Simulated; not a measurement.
Runs of the program on NbIr. Symmetry: P4/mmm, No. 123, tetragonal system. The conventional cell has a = 2.850 Å, b = 2.850 Å, c = 3.861 Å, α = 90.00°, β = 90.00°, γ = 90.00°. Around Ir (site symmetry 4/mmm) lie 8 Nb at 2.79 Å and 4 Ir at 2.85 Å. Around Nb (site symmetry 4/mmm) lie 8 Ir at 2.79 Å and 4 Nb at 2.85 Å.

```tsv
task	level	potentials or basis	spin	cell	k mesh	cutoff (eV)	atoms under strain	points for each segment of the path	q mesh	gap on the mesh (eV)	pressure (GPa)
elastic constants	LDA	built-in PAW	off	as given	8 × 8 × 6	420	clamped	-	-	none	-7.0
relaxation of cell and atoms	RPBE+D3(BJ)	built-in PAW	off	relaxed	9 × 9 × 7	420	-	-	-	none	0.0
band structure	r2SCAN	built-in PAW	off	as given	9 × 9 × 7	500	-	14	-	none	2.6
phonons	PBEsol	built-in PAW	off	as given	8 × 8 × 6	420	-	8	2 × 2 × 2	none	-
single point	PBE	built-in PAW	off	as given	9 × 9 × 7	800	-	-	-	none	6.2
band structure	PBE	built-in PAW	SOC, no magnetisation	as given	9 × 9 × 7	420	-	14	-	none	(a)
band structure	r2SCAN	built-in PAW	SOC, no magnetisation	as given	9 × 9 × 7	500	-	14	-	none	2.6
```

Alike in all rows: smearing fermi-dirac 0.05 eV.

Estimate the missing entries.

(a) 6.3.

Caveats: the PAW data sets come from PBE, with cores solved anew for the run's functional, which leaves a small shift of forces and pressure (some runs); the cell is more than 3 GPa from zero pressure, which shifts response properties (some runs); elastic constants of metals need much finer meshes, so these are rough (some runs); the plane-wave basis is chosen anew once the cell has moved, so the energies of steps on either side of that aren't comparable (some runs); pairwise dispersion overbinds metals, which lowers pressure and volume (some runs); spin-orbit coupling is left out, which moves the levels of the heavy elements (some runs).

A k mesh can miss the band edges, and rows without SOC leave out spin-orbit coupling on Ir, Nb.

A gap of «none» marks a metal or a gap under the smearing width.

Wall time of the runs: PBE single point (2 atoms), 2 s; r2SCAN band structure (2 atoms), 4.5 s; RPBE+D3(BJ) cell relaxation (2 atoms), 6 s; LDA elastic-constant run (2 atoms), 11 s; PBE band structure with spin-orbit coupling (2 atoms), 14 s; r2SCAN band structure with spin-orbit coupling (2 atoms), 30 s; PBEsol phonon run, 61 s. They ran on 2 threads of Arm Neoverse V2. Launch command: `dft run input.yaml --threads 2 --pin off --max-ram 5632MiB --backend cpu --events-out ev --progress --plain --runs-dir out`. The times give a sense of scale, and aren't a controlled comparison. The hosts were shared, and the program was a development build.
